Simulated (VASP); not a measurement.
# K (Pm-3m) in VASP: further runs, part 2 of 2

VASP 6.6.1. Earlier steps stand in the parts before.

**3. Optical spectrum, PBE+D4 (cell strained at random at fixed volume)**

INCAR

```
SYSTEM = K
PREC = Accurate
ENCUT = 520
EDIFF = 1E-7
ISMEAR = 0
SIGMA = 0.05
LREAL = .False.
LASPH = .True.
NELM = 100
ALGO = Normal
ISIF = 2
LWAVE = .False.
LCHARG = .False.
GGA = PE
IVDW = 13
LOPTICS = .True.
NBANDS = 36
NEDOS = 1000
CSHIFT = 0.05
MAXMIX = 5
NELECT = 8.9
```

KPOINTS

```
regular mesh
0
Gamma
  6 6 6
  0 0 0
```

POSCAR

```
K
1.0
    4.3008390000      0.0135400000      0.0428040000
    0.0135400000      4.3246470000     -0.0444990000
    0.0428040000     -0.0444990000      4.3067980000
K
1
Cartesian
    0.0000000000      0.0000000000      0.0000000000
```

Potentials or basis: VASP PAW PBE potentials, release 64 (K_sv).

On the command line:

```bash
cat potpaw_PBE.64/K_sv/POTCAR > POTCAR
mpirun -np 1 vasp_std > vasp.out
```

OUTCAR:

```text
SYSTEM = K
   PREC = Accurate
   ENCUT = 520
   EDIFF = 1E-7
   ISMEAR = 0
   LREAL = .False.
   LASPH = .True.
   NELM = 100
   ISIF = 2
   GGA = PE
   IVDW = 13
   NELECT = 8.9

 ion  position               nearest neighbor table
   1  0.000  0.000  0.000-

  LATTYP: Found a triclinic cell.
 ALAT       =     4.3248971279
 B/A-ratio  =     1.4146721432
 C/A-ratio  =     0.9959174625
[... 801 lines left out ...]
     2.15943     0.45887     0.39252     0.45079     0.02992    -0.12301     0.12185
     2.87924     0.69404     0.64961     0.67473     0.00476    -0.00935     0.00876
     3.59905     1.01132     0.98347     0.99968     0.00416    -0.00934     0.00754
[... 92 lines left out ...]
    70.54129     0.97628     0.97620     0.97624     0.00001    -0.00001     0.00001
    71.26110     0.97682     0.97674     0.97679     0.00001    -0.00001     0.00001

  frequency dependent IMAGINARY DIELECTRIC FUNCTION (independent particle, no local field effects) current-current
     E(ev)      X         Y         Z        XY        YZ        ZX
  --------------------------------------------------------------------------------------------------------------
     0.00000     0.43764     0.13178     0.34217    -0.83098     2.61535    -2.56826
     0.71981     0.00000     0.00000     0.00000    -0.00128     0.00328    -0.00299
     1.43962     0.00000     0.00000     0.00000    -0.00030     0.00005    -0.00018
     2.15943     0.44498     0.41813     0.28422     0.02126    -0.06014     0.04817
     2.87924     0.00000     0.00000     0.00000    -0.00025     0.00026    -0.00032
     3.59905     0.00248     0.00197     0.00162     0.00107    -0.00292     0.00219
[... 92 lines left out ...]
    70.54129     0.00000     0.00000     0.00000     0.00000     0.00000     0.00000
    71.26110     0.00000     0.00000     0.00000     0.00000     0.00000     0.00000

  frequency dependent      REAL DIELECTRIC FUNCTION (independent particle, no local field effects) current-current
     E(ev)        X           Y           Z          XY          YZ          ZX
  --------------------------------------------------------------------------------------------------------------
     0.00000    64.63508    66.04419    66.00014    -0.39918     1.26438    -1.20464
     0.71981    -7.54688    -8.42120    -7.87777     0.05652    -0.18649     0.17076
     1.43962    -0.67835    -0.85811    -0.74847     0.01110    -0.04346     0.03928
     2.15943     0.45523     0.39011     0.45119     0.02877    -0.11916     0.11879
     2.87924     0.70225     0.65780     0.68300     0.00471    -0.00919     0.00861
     3.59905     1.01643     0.98858     1.00484     0.00412    -0.00918     0.00739
[... 92 lines left out ...]
    70.54129     0.97629     0.97621     0.97626     0.00001    -0.00001     0.00001
    71.26110     0.97683     0.97676     0.97680     0.00001    -0.00001     0.00001
```

stdout:

```text
POSCAR found type information on POSCAR K
 POSCAR found :  1 types and       1 ions
 scaLAPACK will be used
 LDA part: xc-table for (Slater+PW92), standard interpolation
 POSCAR, INCAR and KPOINTS ok, starting setup
 FFT: planning ... GRIDC
 FFT: planning ... GRID_SOFT
 FFT: planning ... GRID
 WAVECAR not read
 entering main loop
 the old and the new charge density differ
 old charge density:     9.00000 new    8.90000
    0.145E+00
 optical routines
 imaginary and real dielectric function
 recalculating local potential from charge density
 direction            1
 direction            2
 direction            3
 -----------------------------------------------------------------------------
|                                                                             |
|           W    W    AA    RRRRR   N    N  II  N    N   GGGG   !!!           |
|           W    W   A  A   R    R  NN   N  II  NN   N  G    G  !!!           |
|           W    W  A    A  R    R  N N  N  II  N N  N  G       !!!           |
|           W WW W  AAAAAA  RRRRR   N  N N  II  N  N N  G  GGG   !            |
|           WW  WW  A    A  R   R   N   NN  II  N   NN  G    G                |
|           W    W  A    A  R    R  N    N  II  N    N   GGGG   !!!           |
|                                                                             |
|     You are using a small complex shift. This can yield unreliable          |
|     results when the Kramers-Kronig relation is used for systems with       |
|     spin-orbit interactions.                                                |
|     Please increase CSHIFT in the INCAR file.                               |
|                                                                             |
 -----------------------------------------------------------------------------
```

Run time: 2 min. Hardware: 1 thread of Intel Xeon Platinum 8375C at 2.90GHz (Ice Lake), shared host; peak memory 0.42 GiB.

The run converged, but some of its settings lie outside the range that counts as converged (typed here: MAXMIX = 5; NELECT = 8.9), so its numbers aren't taken as properties of the crystal.

What came out:

```
Free energy                : -0.9769 eV
Band gap on the k mesh     : none (metal or under the smearing width)
Dispersion energy per atom : -0.060 eV
```

Caveat: the cell is charged against a uniform background, so pressure and absolute levels hang on convention; spectra need much finer meshes, so this one isn't converged; independent-particle spectra lack excitons; the intraband (Drude) part of a metal's response may be missing; pairwise dispersion overbinds metals, which lowers pressure and volume.

**4. Phonons, BLYP+ULG**

POSCAR

```
K
1.0
    4.3104394900      0.0000000000      0.0000000000
    0.0000000000      4.3104394900      0.0000000000
    0.0000000000      0.0000000000      4.3104394900
K
1
Direct
    0.0000000000      0.0000000000      0.0000000000
```

INCAR.step1

```
PREC     = Accurate       # precision mode
ENCUT    = 600            # plane-wave cutoff, eV
EDIFF    = 1E-8           # SCF threshold, eV
ISMEAR   = -1             # smearing method
SIGMA    = 0.02           # smearing width, eV
LREAL    = False          # projectors in reciprocal space
LASPH    = True           # aspherical terms in the spheres
NELM     = 80             # most SCF steps
ALGO     = Normal         # electronic algorithm
ISIF     = 3              # what is computed and relaxed
LWAVE    = False          # write WAVECAR
LCHARG   = False          # write CHGCAR
GGA      = B5             # functional
ALDAX    = 1.0          
AGGAX    = 1.0          
AGGAC    = 1.0          
ALDAC    = 0.0          
IVDW     = 3              # dispersion correction
NBANDS   = 8              # bands
ADDGRID  = True         
IBRION   = 2              # ionic algorithm
NSW      = 40             # ionic steps
EDIFFG   = -0.002         # ionic threshold
```

INCAR.step2

```
PREC     = Accurate       # precision mode
ENCUT    = 600            # plane-wave cutoff, eV
EDIFF    = 1E-8           # SCF threshold, eV
ISMEAR   = -1             # smearing method
SIGMA    = 0.02           # smearing width, eV
LREAL    = False          # projectors in reciprocal space
LASPH    = True           # aspherical terms in the spheres
NELM     = 80             # most SCF steps
ALGO     = Normal         # electronic algorithm
ISIF     = 2              # what is computed and relaxed
LWAVE    = False          # write WAVECAR
LCHARG   = False          # write CHGCAR
GGA      = B5             # functional
ALDAX    = 1.0          
AGGAX    = 1.0          
AGGAC    = 1.0          
ALDAC    = 0.0          
IVDW     = 3              # dispersion correction
NBANDS   = 8              # bands
ADDGRID  = True         
IBRION   = 6              # ionic algorithm
NFREE    = 2            
POTIM    = 0.015          # step
NSW      = 1              # ionic steps
```

KPOINTS

```
Automatic mesh
0
Gamma
  5 5 5
```

Potentials or basis: VASP PAW PBE potentials, release 64 (K_sv).

On the command line:

```bash
cat potpaw_PBE.64/K_sv/POTCAR > POTCAR
cp INCAR.step1 INCAR
mpirun -np 1 vasp_std > vasp.out
cp CONTCAR POSCAR
cp INCAR.step2 INCAR
mpirun -np 1 vasp_std > vasp.out
```

OUTCAR:

```text
PREC = Accurate
   ENCUT = 600
   EDIFF = 1E-8
   ISMEAR = -1
   LREAL = False
   LASPH = True
   NELM = 80
   ISIF = 2
   GGA = B5
   IVDW = 3
   IBRION = 6
   NFREE = 2
   POTIM = 0.015
   NSW = 1
  IVDW =   3

 ion  position               nearest neighbor table
   1  0.000  0.000  0.000-

  LATTYP: Found a simple cubic cell.
 ALAT       =     4.4124158037

  Lattice vectors:

 A1 = (   4.4124158037,   0.0000000000,   0.0000000000)
 A2 = (   0.0000000000,   4.4124158037,   0.0000000000)
 A3 = (   0.0000000000,   0.0000000000,   4.4124158037)

Analysis of symmetry for initial positions (statically):
=====================================================================
 Subroutine PRICEL returns:
 Original cell was already a primitive cell.

 Routine SETGRP: Setting up the symmetry group for a
 simple cubic supercell.

 Subroutine GETGRP returns: Found 48 space group operations
 (whereof 48 operations were pure point group operations)
 out of a pool of 48 trial point group operations.

The static configuration has the point symmetry O_h .

Analysis of symmetry for dynamics (positions and initial velocities):
=====================================================================
 Subroutine PRICEL returns:
 Original cell was already a primitive cell.

 Routine SETGRP: Setting up the symmetry group for a
 simple cubic supercell.

 Subroutine GETGRP returns: Found 48 space group operations
 (whereof 48 operations were pure point group operations)
 out of a pool of 48 trial point group operations.

The dynamic configuration has the point symmetry O_h .

 Subroutine INISYM returns: Found 48 space group operations
 (whereof 48 operations are pure point group operations),
[... 119 lines left out ...]

 number of electron       9.0000000 magnetization

 Free energy of the ion-electron system (eV)
  ---------------------------------------------------
  ext. energy  EPLUGINS =         0.00000000
  ---------------------------------------------------
  free energy    TOTEN  =        -0.60760898 eV

  energy without entropy =       -0.60347504  energy(sigma->0) =       -0.60554201

------------------------ aborting loop because EDIFF is reached ----------------------------------------

  ULGs method for vdW energy calculation

  Number of pair interactions contributing to vdW energy:    6042
[... 73 lines left out ...]
--------------------------------------- Ionic step        3  -------------------------------------------

 number of electron       9.0000000 magnetization

 Free energy of the ion-electron system (eV)
  ---------------------------------------------------
  ext. energy  EPLUGINS =         0.00000000
  ---------------------------------------------------
  free energy    TOTEN  =        -0.60760898 eV

  energy without entropy =       -0.60347504  energy(sigma->0) =       -0.60554201

 E-fermi :  -0.0170     XC(G=0):  -4.8554

 val. band max:       -0.3135623852   @ k =   0.4000   0.2000   0.0000
 cond. band min:       0.0072526356   @ k =   0.4000   0.2000   0.2000
 fundamental gap:      0.3208150208
 Fermi energy:        -0.0170077760

 k-point     1 :       0.0000    0.0000    0.0000
  band No.  band energies     occupation
      1     -32.4287      2.00000
      2     -15.9620      2.00000
      3     -15.9620      2.00000
      4     -15.9620      2.00000
      5      -1.9505      2.00000
      6       2.6992      0.00000
      7       2.6992      0.00000
      8       5.6684      0.00000
[... 131 lines left out ...]
  FREE ENERGIE OF THE ION-ELECTRON SYSTEM (eV)
  ---------------------------------------------------
  free  energy   TOTEN  =        -0.6107016428 eV

  energy  without entropy=       -0.6065677012  energy(sigma->0) =       -0.60863467

 INTERNAL STRAIN TENSORS FROM DISPLACED ATOMS
 ============================================

 INTERNAL STRAIN TENSOR FOR ION    1 for displacements in x,y,z  (eV/Angst):
          X           Y           Z          XY          YZ          ZX
  --------------------------------------------------------------------------------
  x     0.00000     0.00000     0.00000     0.00000     0.00000     0.00000
  y     0.00000     0.00000     0.00000     0.00000     0.00000     0.00000
  z     0.00000     0.00000     0.00000     0.00000     0.00000     0.00000

 Eigenvectors and eigenvalues of the dynamical matrix
 ----------------------------------------------------

   1 f/i=    0.000000 THz     0.000000 2PiTHz    0.000000 cm-1     0.000000 meV
             X         Y         Z           dx          dy          dz
      0.000000  0.000000  0.000000     1.000000   -0.000000    0.000000

   2 f/i=    0.000000 THz     0.000000 2PiTHz    0.000000 cm-1     0.000000 meV
             X         Y         Z           dx          dy          dz
      0.000000  0.000000  0.000000    -0.000000   -1.000000    0.000000

   3 f/i=    0.000000 THz     0.000000 2PiTHz    0.000000 cm-1     0.000000 meV
             X         Y         Z           dx          dy          dz
      0.000000  0.000000  0.000000     0.000000    0.000000    1.000000

 ELASTIC MODULI CONTR FROM IONIC RELAXATION (kBar)
 Direction    XX          YY          ZZ          XY          YZ          ZX
 --------------------------------------------------------------------------------
 XX           0.0000      0.0000      0.0000      0.0000      0.0000      0.0000
 YY           0.0000      0.0000      0.0000      0.0000      0.0000      0.0000
 ZZ           0.0000      0.0000      0.0000      0.0000      0.0000      0.0000
 XY           0.0000      0.0000      0.0000      0.0000      0.0000      0.0000
 YZ           0.0000      0.0000      0.0000      0.0000      0.0000      0.0000
 ZX           0.0000      0.0000      0.0000      0.0000      0.0000      0.0000
 --------------------------------------------------------------------------------
```

OSZICAR.step1:

```text
N       E                     dE             d eps       ncg     rms          rms(c)
DAV:   1     0.603569777615E+02    0.60357E+02   -0.39250E+03   160   0.955E+02
DAV:   2     0.157087050325E+01   -0.58786E+02   -0.58561E+02   160   0.228E+02
DAV:   3    -0.565225828119E+00   -0.21361E+01   -0.21359E+01   256   0.432E+01
[... 60 lines left out ...]
DAV:   8    -0.607510296991E+00   -0.13885E-06   -0.22608E-06   176   0.869E-03    0.405E-03
DAV:   9    -0.607510190147E+00    0.10684E-06   -0.17824E-07   192   0.428E-03    0.110E-03
DAV:  10    -0.607510236732E+00   -0.46585E-07   -0.73747E-08   208   0.167E-03    0.545E-04
DAV:  11    -0.607510259662E+00   -0.22929E-07   -0.24400E-08   160   0.995E-04    0.442E-05
DAV:  12    -0.607510259149E+00    0.51216E-09   -0.47494E-10    80   0.150E-04
   5 F= -.61060292E+00 E0= -.60853595E+00  d E =-.284793E-02
```

It took 2.8 min on 1 thread of Intel Xeon Platinum 8375C at 2.90GHz (Ice Lake), shared host; peak memory 0.32 GiB.

What came out:

```
Relaxed volume                         : 85.91 Å³/atom
Relaxed cell                           : a = 4.412 Å, b = 4.412 Å, c = 4.412 Å, α = 90.00°, β = 90.00°, γ = 90.00°
Space group after relaxing (to 0.05 Å) : Pm-3m (No. 221)
Dispersion energy per atom             : -0.003 eV
```

The path:
| step | energy change (eV) | largest force (eV/Å) | pressure (GPa) | volume (Å³) |
| --- | --- | --- | --- | --- |
| 1 | 0.0000 | 0.0000 | 0.16 | 80.09 |
| 2 | -0.0009 | 0.0000 | 0.13 | 81.03 |
| 3 | -0.0025 | 0.0000 | 0.05 | 83.91 |
| 4 | -0.0018 | 0.0000 | -0.09 | 89.86 |
| 5 | -0.0028 | 0.0000 | 0.00 | 85.91 |

Final structure:
```
K
1.0
     4.41242    0.00000    0.00000
     0.00000    4.41242    0.00000
     0.00000    0.00000    4.41242
K
1
Cartesian
  0.0000 0.0000 0.0000
```

Caveat: the PAW data sets were made with another functional, which shifts forces and pressure a little.
